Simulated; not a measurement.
# CsLuS2 (R-3m): reference runs

How does CsLuS2 come out in PBE? The cell is run as given and disturbed.

Everything below comes from runs of the program. Logs are shortened: lines on timing, memory, paths and dates and some standing lists are left out, and cuts for length are marked.

**1. The structure**

Symmetry: R-3m, No. 166, trigonal system. The conventional cell has a = 3.988 Å, b = 3.988 Å, c = 24.135 Å, α = 90.00°, β = 90.00°, γ = 120.00°. Around Lu (site symmetry -3m) lie 6 S at 2.71 Å. Around Cs (site symmetry -3m) lie 6 S at 3.47 Å. S (site symmetry 3m) is surrounded by 3 Lu at 2.71 Å.

The cell comes from a database or a generator and needn't be the stable form of this composition.

**2. Single point, PBE**

File input.yaml:

```yaml
crystal:
  lattice:
    - [1.9940152158, 1.1512452216, 8.0451293229]
    - [-1.9940152158, 1.1512452216, 8.0451293229]
    - [0.0, -2.3024904432, 8.0451293229]
  atoms:
    - { symbol: Lu, position: [0.5, 0.5, 0.5] }
    - { symbol: Cs, position: [0.0, 0.0, 0.0] }
    - { symbol: S, position: [0.22591677, 0.22591677, 0.22591677] }
    - { symbol: S, position: [0.77408323, 0.77408323, 0.77408323] }
hamiltonian:
  xc: pbe
  pseudopotentials: { kind: paw }
kpoints:
  mp_grid: { grid: [8, 8, 8] }
scf:
  occupations: { method: fermi_dirac, width: 0.05 }
output:
  forces: true
  stress: true
  eigenvalues: true
```

Potentials or basis: built-in PAW.

The run is started by

```console
$ dft run input.yaml --threads 2 --pin off --max-ram 5120MiB --backend cpu --events-out ev --progress --plain --runs-dir out
```

Output:

```text
Warning: RAYON_NUM_THREADS=2 ignored (pool sized by the plan → 2); use --threads N
basis.fft_grid_basis auto: the FFT boxes are laid along the combinations [[1, 0, -1], [0, 1, -1], [0, 0, 1]] of the cell's own vectors, 3.988, 3.988 and 8.368 Å long. The dense box has 27×27×60 points. Along the cell's own vectors, as sized, it would have 60×60×60, 4.94 times as many. Of the 12 symmetry operations that the crystal satisfies within crystal.symmetry.tolerance (time reversal apart; of a slab, those that keep its plane) the dense box along the cell's own vectors carries 12, and the one as laid loses 8 of those. basis.fft_grid_basis: typed keeps the cell's own vectors: state it where this run's energies or levels are differenced outside the engine with another run's, or held beside a run that keeps those vectors.
Engine: dft, x86_64-unknown-linux-gnu
Pseudopotentials: kind: paw
Pseudopotential: Lu, paw, valence charge 25, recommended cutoff 420 eV (normal), Lu.paw
Pseudopotential: Cs, paw, valence charge 9, recommended cutoff 420 eV (normal), Cs.paw
Pseudopotential: S, paw, valence charge 6, recommended cutoff 420 eV (normal), S.paw
Functional definition: PBE
  parameter kappa = 0.804
  parameter beta = 0.06672455060314922
  exchange = pbe_x(kappa = kappa, mu = beta*pi^2/3)
  correlation = pbe_c(beta = beta)
Crystal: 4 atoms, lattice volume = 110.810 Å³
Basis set: ecut = 420 eV, 2193 PW (Γ), FFT grids on a1−a3, a2−a3, a3, exchange–correlation on 54×54×120 points (8 copies of the dense FFT grid, shifted against one another)
Bands: 28, of which v1, the nominal top of the filled ones, is band 23 counted from 1 (22 counted from 0)
Symmetry: 12 space group operations
Space group: R-3m (ITA 166), of the structure as read, at distance tolerance 4.8e-5 Å
k-points: 65 of 512
Non-local potential: Lu, projectors of the file, l = 0: 3, l = 1: 2, l = 2: 2, l = 3: 3
Non-local potential: Cs, projectors of the file, l = 0: 3, l = 1: 2, l = 2: 2, l = 3: 2
Non-local potential: S, projectors of the file, l = 0: 2, l = 1: 2, l = 2: 2
PAW form: soft (Blöchl's): semilocal exchange-correlation on the pseudo side does not see the compensation charge
PAW one-centre angular grid: Lu, 590 points (default); XC on 64 Gauss nodes
PAW one-centre angular grid: Cs, 194 points (default); XC on 64 Gauss nodes
PAW one-centre angular grid: S, 110 points (default); XC on 64 Gauss nodes
Initial density: superposition of atomic densities (neutral atoms: chi_scale 0, normalization atom), corrected by the library's trained network
Initial wavefunctions: pseudopotential atomic-orbital guess
Functional: x = pbe(κ = 0.804, μ = 0.2195149727645171), c = pbe(β = 0.06672455060314922)
SCF iter   1: F=—  HF=-22214.489823 eV  |F-HF|=—  |Δ(HF+E_count)|=         —  Δρ=6.92e-4  dr2=6.02e-4  ethr=1.77e-3  ⟨swp⟩=7.9  Hψ=10038  notcnv=0
preconditioner: auto → Resta (q_TF=auto, 2.356 Å⁻¹)  ε∞=5.8  [insulator: Δε(μ)=2.028 eV  Ē_g=9.883 eV  σ=0.050 eV  W_gap=1.00  n_scr=30 (ndim 8)  ℏωp=21.7 eV  f_vac=0.025  D(μ)=0.00/eV (n_scr^D=0)  ε∞_Penn≈5.8]
SCF iter   2: F=—  HF=-22214.488232 eV  |F-HF|=—  |Δ(HF+E_count)|=   1.59e-3  Δρ=3.66e-4  dr2=1.83e-4  ethr=1.31e-6  ⟨swp⟩=3.6  Hψ=5654  notcnv=0  defer=27
SCF iter   3: F=—  HF=-22214.488336 eV  |F-HF|=—  |Δ(HF+E_count)|=   1.03e-4  Δρ=1.89e-4  dr2=3.65e-5  ethr=3.99e-7  ⟨swp⟩=2.6  Hψ=4129  notcnv=0  defer=27
SCF iter   4: F=—  HF=-22214.488297 eV  |F-HF|=—  |Δ(HF+E_count)|=   3.88e-5  Δρ=8.69e-5  dr2=1.09e-5  ethr=7.94e-8  ⟨swp⟩=3.0  Hψ=3756  notcnv=0  defer=27
SCF iter   5: F=—  HF=-22214.488255 eV  |F-HF|=—  |Δ(HF+E_count)|=   4.16e-5  Δρ=4.50e-5  dr2=2.32e-6  ethr=2.37e-8  ⟨swp⟩=2.0  Hψ=3170  notcnv=0  defer=27
SCF iter   6: F=—  HF=-22214.488256 eV  |F-HF|=—  |Δ(HF+E_count)|=   9.50e-7  Δρ=1.46e-5  dr2=2.28e-7  ethr=5.05e-9  ⟨swp⟩=2.0  Hψ=2837  notcnv=0  defer=27
SCF iter   7: F=-22214.488256 eV  HF=-22214.488256 eV  |F-HF|=8.63e-9  |Δ(HF+E_count)|=   1.49e-7  Δρ=3.22e-6  dr2=1.12e-8  ethr=2.17e-10  ⟨swp⟩=10.9  Hψ=12448  notcnv=0
SCF 1 converged in 7 iterations: F = -22214.488256 eV  dr2 = 1.12e-8
SCF converged after 7 iterations
Free energy (F): -22214.488256 eV
Harris-Foulkes:  -22214.488256 eV  (|F-HF|=8.63e-9)
Internal energy: -22214.488256 eV  (E = F + TS)
E sigma→0 (E₀):  -22214.488256 eV
Fermi energy:    8.642848 eV
--- Per-component energies (eV) ---
  E_band       = -120.151866
  E_kinetic    = 777.017330
  E_local      = -9933.070384  (includes V_loc(G=0)·N_el)
  E_nonlocal   = 662.536575
  E_hartree    = 4306.664733
  E_xc         = -589.812156
  E_vxc        = -563.693133  (∫ρ·V_xc dr)
  E_paw        = -13640.814667  (= ΣΔE_a)
  E_vpaw       = 323.729279  (= ΣTr[D̂ρ^β])
  E_aug_tail   = 0.000030  (compensation charges beyond the density's cutoff)
  E_ewald      = -3797.009718
  E_smearing   = -0.000000  (= −TS)
  E_closure    = 0.000000  (closes the sum)
  Σ components = -22214.488256   (vs F -22214.488256, Δ=0.00e0)
--- Forces (eV/Å), atoms counted from 1 ---
  atom   1  Lu     0.00000000     0.00000000    -0.00000000
  atom   2  Cs     0.00000000    -0.00000000    -0.00000000
  atom   3  S      0.00000000     0.00000000     0.17598717
  atom   4  S      0.00000000    -0.00000000    -0.17598717
  max |Σ_I F_I| component: 1.33e-31 eV/Å
--- Stress (GPa, compression-positive) ---
        1.315463       0.000000       0.000000
        0.000000       1.315463      -0.000000
        0.000000      -0.000000       0.605588
  P = ⅓ Tr σ = 1.0788 GPa (10.788 kbar)
--- Band table (eV; the first three rows and the last of 65) ---
  k-point 0: bands = ["-47.3432", "-18.0888", "-17.9755", "-17.9755", "-13.7648", "-4.0818", "-3.4027", "-0.2012", "0.0824", "0.0824", "3.8847", "3.8847", "3.9149", "3.9238", "3.9405", "3.9405", "3.9746", "4.5019", "5.8835", "5.8835", "7.4676", "7.6087", "7.6087", "10.3665", "11.2854", "11.3525", "11.3525", "12.9050"]
  k-point 1: bands = ["-47.3428", "-18.0852", "-17.9932", "-17.9793", "-13.7353", "-3.9814", "-3.3803", "-0.2254", "-0.1689", "0.0263", "3.8819", "3.8896", "3.9160", "3.9256", "3.9297", "3.9400", "3.9667", "4.6978", "5.7535", "5.9419", "6.9302", "7.4115", "7.4147", "10.7688", "11.1674", "11.6932", "11.9086", "12.4177"]
  k-point 2: bands = ["-47.3419", "-18.0766", "-18.0352", "-17.9885", "-13.6625", "-3.7278", "-3.3381", "-0.7071", "-0.2475", "-0.1041", "3.8804", "3.9003", "3.9076", "3.9247", "3.9350", "3.9393", "3.9511", "4.9370", "5.4645", "6.0462", "6.0682", "7.0345", "7.2094", "10.6563", "11.3508", "12.3196", "12.3747", "12.9195"]
  k-point 64: bands = ["-47.3432", "-18.0888", "-17.9755", "-17.9755", "-13.7644", "-4.2252", "-3.1627", "-0.3888", "0.0821", "0.0821", "3.8841", "3.8841", "3.8884", "3.9237", "3.9405", "3.9405", "3.9746", "5.0201", "5.9147", "5.9147", "6.7186", "7.5334", "7.5334", "10.7490", "11.3826", "11.4288", "11.4288", "12.9686"]
```

Wall time 6.5 s (2 threads of Intel Xeon at 2.70GHz, shared host); peak memory 0.53 GiB.

Results:

```yaml
Free_energy: -22214.4883 eV
Pressure: 1.1 GPa
Largest_force: 0.176 eV/Å
Band_gap_on_the_k_mesh: 2.03 eV, indirect (least direct gap 2.75 eV)
```

Forces in eV/Å, atoms in the order of the input:
```
Lu   0.000  0.000  0.000
Cs   0.000  0.000  0.000
S    0.000  0.000  0.176
S    0.000  0.000 -0.176
```

Stress tensor (GPa, compression positive):
```
1.32 0.00 0.00
0.00 1.32 0.00
0.00 0.00 0.61
```

Levels at points of the mesh, in eV from the valence-band top:
```tsv
k point	band 19	band 20	band 21	band 22	band 23	band 24	band 25	band 26	band 27	band 28
(0.00, 0.00, 0.00)	-1.73	-1.73	-0.14	0.00	0.00	2.76	3.68	3.74	3.74	5.30
(0.00, 0.00, -0.50)	-2.46	-1.43	-1.25	-1.23	-0.94	2.75	3.08	4.97	5.25	5.71
(0.00, -0.50, -0.50)	-2.06	-1.77	-1.53	-0.81	-0.71	2.03	4.04	5.04	5.57	5.81
(-0.50, -0.50, -0.50)	-1.69	-1.69	-0.89	-0.08	-0.08	3.14	3.77	3.82	3.82	5.36
```

Caveat: spin-orbit coupling is left out, which moves the levels of the heavy elements. A k mesh can miss the band edges.

**3. Single point, PBE (atoms moved at random, drawn with an rms of 0.05 Å)**

File input.yaml:

```yaml
crystal:
  lattice:
    - [1.9940152158, 1.1512452216, 8.0451293229]
    - [-1.9940152158, 1.1512452216, 8.0451293229]
    - [0.0, -2.3024904432, 8.0451293229]
  atoms:
    - { symbol: Lu, position: [0.504193, 0.496444, 0.501819] }
    - { symbol: Cs, position: [0.004828, 0.015467, -0.024223] }
    - { symbol: S, position: [0.223691, 0.22883, 0.222111] }
    - { symbol: S, position: [0.770987, 0.772393, 0.769965] }
hamiltonian:
  xc: pbe
  pseudopotentials: { kind: paw }
kpoints:
  mp_grid: { grid: [8, 8, 8] }
scf:
  occupations: { method: fermi_dirac, width: 0.05 }
output:
  forces: true
  stress: true
  eigenvalues: true
```

Potentials or basis: built-in PAW.

The run is started by

```console
$ dft run input.yaml --threads 2 --pin off --max-ram 5120MiB --backend cpu --events-out ev --progress --plain --runs-dir out
```

Output:

```text
Warning: RAYON_NUM_THREADS=2 ignored (pool sized by the plan → 2); use --threads N
basis.fft_grid_basis auto: the FFT boxes are laid along the combinations [[1, 0, -1], [0, 1, -1], [0, 0, 1]] of the cell's own vectors, 3.988, 3.988 and 8.368 Å long. The dense box has 27×27×60 points. Along the cell's own vectors, as sized, it would have 60×60×60, 4.94 times as many. basis.fft_grid_basis: typed keeps the cell's own vectors: state it where this run's energies or levels are differenced outside the engine with another run's, or held beside a run that keeps those vectors.
[... 10 set-up lines as earlier in the session ...]
Crystal: 4 atoms, lattice volume = 110.810 Å³
Basis set: ecut = 420 eV, 2193 PW (Γ), FFT grids on a1−a3, a2−a3, a3, exchange–correlation on 54×54×120 points (8 copies of the dense FFT grid, shifted against one another)
Bands: 28, of which v1, the nominal top of the filled ones, is band 23 counted from 1 (22 counted from 0)
Symmetry: 1 space group operations
Space group: P1 (ITA 1), of the structure as read, at distance tolerance 4.8e-5 Å
k-points: 260 of 512 (time reversal used)
[... 30 lines left out ...]
  E_nonlocal   = 662.544526
  E_hartree    = 4286.867121
  E_xc         = -589.654477
  E_vxc        = -563.483174  (∫ρ·V_xc dr)
  E_paw        = -13640.761834  (= ΣΔE_a)
  E_vpaw       = 323.857680  (= ΣTr[D̂ρ^β])
  E_aug_tail   = 0.000032  (compensation charges beyond the density's cutoff)
  E_ewald      = -3815.391917
  E_smearing   = -0.000000  (= −TS)
  E_closure    = -0.000000  (closes the sum)
  Σ components = -22214.463874   (vs F -22214.463874, Δ=0.00e0)
--- Forces (eV/Å), atoms counted from 1 ---
  atom   1  Lu    -0.09576121     0.04971495    -0.71899530
  atom   2  Cs     0.01738195    -0.07507334     0.12642782
  atom   3  S      0.07136679    -0.00547801     0.26734325
  atom   4  S      0.00701660     0.03083617     0.32525727
  max |Σ_I F_I| component: 3.30e-5 eV/Å
--- Stress (GPa, compression-positive) ---
        1.059002       0.061230       0.091549
        0.061230       1.108869      -0.072532
        0.091549      -0.072532       0.258828
  P = ⅓ Tr σ = 0.8089 GPa (8.089 kbar)
--- Band table (eV; the first three rows and the last of 260) ---
  k-point 0: bands = ["-47.4137", "-18.1491", "-18.0434", "-18.0425", "-13.7179", "-4.1081", "-3.3992", "-0.1529", "0.1282", "0.1284", "3.8171", "3.8179", "3.8466", "3.8550", "3.8718", "3.8724", "3.9038", "4.4829", "5.8826", "5.8967", "7.4410", "7.6134", "7.6190", "10.3992", "11.2525", "11.3210", "11.3376", "12.8296"]
  k-point 1: bands = ["-47.4133", "-18.1456", "-18.0599", "-18.0470", "-13.6882", "-4.0154", "-3.3691", "-0.1793", "-0.1225", "0.0720", "3.8144", "3.8225", "3.8484", "3.8560", "3.8632", "3.8714", "3.8964", "4.6783", "5.7484", "5.9459", "6.9472", "7.3778", "7.4259", "10.7903", "11.1399", "11.6606", "11.8440", "12.4593"]
  k-point 2: bands = ["-47.4124", "-18.1373", "-18.1012", "-18.0561", "-13.6151", "-3.7881", "-3.3008", "-0.6618", "-0.2033", "-0.0590", "3.8123", "3.8330", "3.8420", "3.8575", "3.8663", "3.8706", "3.8817", "4.9106", "5.4449", "6.0484", "6.0901", "7.0630", "7.1629", "10.6213", "11.3782", "12.2477", "12.3226", "12.9349"]
  k-point 259: bands = ["-47.4137", "-18.1491", "-18.0433", "-18.0425", "-13.7174", "-4.2463", "-3.1661", "-0.3411", "0.1281", "0.1281", "3.8165", "3.8173", "3.8216", "3.8546", "3.8718", "3.8724", "3.9038", "5.0045", "5.9134", "5.9280", "6.6922", "7.5357", "7.5435", "10.7988", "11.3454", "11.3953", "11.4138", "12.9114"]
```

It took 41 s on 2 threads of Intel Xeon at 2.70GHz, shared host; peak memory 0.87 GiB.

What came out:

| Item | Value |
| --- | --- |
| Free energy | -22214.4639 eV |
| Pressure | 0.8 GPa |
| Largest force | 0.727 eV/Å |
| Band gap on the k mesh | 2.00 eV, indirect (least direct gap 2.76 eV) |

Forces in eV/Å, atoms in the order of the input:
```
Lu  -0.096  0.050 -0.719
Cs   0.017 -0.075  0.126
S    0.071 -0.005  0.267
S    0.007  0.031  0.325
```

Stress tensor (GPa, compression positive):
```
 1.06  0.06  0.09
 0.06  1.11 -0.07
 0.09 -0.07  0.26
```

Caveat: spin-orbit coupling is left out, which moves the levels of the heavy elements.
